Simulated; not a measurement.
**Levels of theory for KAsO4H2 (Fdd2)**

All numbers come from an electronic-structure code. No magnetic order and no zero-point or thermal motion.

A 16-atom cell of KAsO4H2 (Fdd2) from a materials database, relaxed with r2SCAN. Space group Fdd2 (No. 43), orthorhombic; conventional cell a = 10.761 Å, b = 10.892 Å, c = 7.124 Å, 13.05 Å³ an atom. K is surrounded by 8 O at 2.77–2.97 Å; H is surrounded by 2 O at 1.03–1.51 Å; As is surrounded by 4 O at 1.66–1.74 Å; O is surrounded by 1 H at 1.03 Å and 1 As at 1.74 Å and 2 K at 2.83–2.97 Å; O is surrounded by 1 H at 1.51 Å and 1 As at 1.66 Å and 2 K at 2.77–2.91 Å.

Relaxed lattice by functional, symmetry kept:
```
functional  k mesh   a (Å)   b (Å)  c (Å)  volume (Å³/atom)
       PBE   4×4×4  11.005  11.118  7.296             13.95
    r2SCAN   4×4×4  10.761  10.892  7.124             13.05
```

On this one geometry the levels give:

| level | k mesh | gap (eV) | kind | edges | least direct gap (eV) |
| --- | --- | --- | --- | --- | --- |
| PBE | 6×6×6 | 4.27 | direct | Γ | 4.27 |
| PBE+SOC | 6×6×6 | 4.27 | direct | Γ | 4.27 |
| r2SCAN | 6×6×6 | 4.85 | direct | Γ | 4.85 |
| HSE06 | 4×4×4 | 6.08 | direct | Γ | 6.08 |
| PBE0 | 4×4×4 | 6.85 | direct | Γ | 6.85 |

PBE: smearing of 0.02 eV; the others have fixed occupations.
Wave cutoffs: 420 eV, 500 eV (r2SCAN).

The HSE06 gap is direct at Γ: 6.08 eV. Spin-orbit coupling changes the PBE gap by 0.00 eV, to 4.27 eV.

r2SCAN covers 32 % of the step from PBE to HSE06. Spin-orbit coupling moves the least or the direct gap by up to 0.01 eV, so it can be left out where a tenth of an eV counts. All these functionals give a gap of the same kind, direct.

Only the levels marked +SOC include spin-orbit coupling.

The meshes of the hybrids are coarse, so their gaps aren't converged to the digits shown.

Run times: 7 timed runs behind this (inputs of 16 atoms) took 23 s to 3.1 min of wall time each (median 40 s), on one NVIDIA H100 GPU, with 2 threads of AMD EPYC 7R13 (Zen 3). Among them: PBE band structure, 23 s; r2SCAN single point, 25 s; r2SCAN relaxation, 36 s; PBE relaxation, 54 s; PBE0 single point, 2.8 min; HSE06 single point, 3.1 min. Each time covers all that its run computed. The hosts were shared, and the program was a development build.
